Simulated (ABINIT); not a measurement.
The system is TiSi.

```
CELL_PARAMETERS angstrom
1.81618 -2.11762 0.00000
1.81618 2.11762 0.00000
0.00000 0.00000 3.80393
ATOMIC_POSITIONS crystal
Ti 0.50000 0.50000 0.00000
Si 0.00000 0.00000 0.50000
```

The cell comes from a database or a generator and needn't be the stable form of this composition.

```yaml
Program: ABINIT 10.8.3 (patched build)
Task: relaxation of cell and atoms
Functional: PBE
Dispersion: D3
Potentials_or_basis: JTH PAW PBE v2.0
Cutoff: 408 eV
k_mesh: 10 × 10 × 7
Occupations: fermi-dirac, width 0.05 eV
Spin: no spin polarisation
```

At the start: pressure -4.9 GPa; volume 14.63 Å³/atom.

Question: How do energy, volume and symmetry change on relaxing?

Answer: Over 9 steps the energy falls by 10.0 meV/atom and the volume is 14.05 Å³/atom (-4.0 %); space group Cmmm (No. 65, to 0.05 Å).

The path:
| step | energy change (eV) | largest force (eV/Å) | pressure (GPa) | volume (Å³) |
| --- | --- | --- | --- | --- |
| 1 | 0.0000 | 0.0000 | -4.89 | 29.26 |
| 2 | -0.0110 | 0.0000 | -2.97 | 28.82 |
| 3 | -0.0178 | 0.0000 | 0.23 | 28.15 |
| 4 | -0.0183 | 0.0000 | 0.19 | 28.15 |
| 5 | -0.0199 | 0.0000 | 0.01 | 28.10 |
| 6 | -0.0200 | 0.0000 | -0.01 | 28.11 |
| 7 | -0.0200 | 0.0000 | -0.01 | 28.11 |
| 8 | -0.0200 | 0.0000 | -0.01 | 28.10 |
| 9 | -0.0200 | 0.0000 | 0.00 | 28.10 |

Final structure:
```xyz
2
Lattice="1.7881 -2.0636 0.0000 1.7881 2.0636 0.0000 0.0000 0.0000 3.8076" Properties=species:S:1:pos:R:3 pbc="T T T"
Ti    1.7881    0.0000    0.0000
Si    0.0000    0.0000    1.9038
```

Caveat: pairwise dispersion overbinds metals, which lowers pressure and volume.

Cost: the PBE+D3 cell relaxation behind this (2 atoms in its input) took 4.3 min on one thread of Arm Neoverse V1. Command: `abinit run.abi > log 2>&1`. The host was shared with other jobs, which can slow a run.
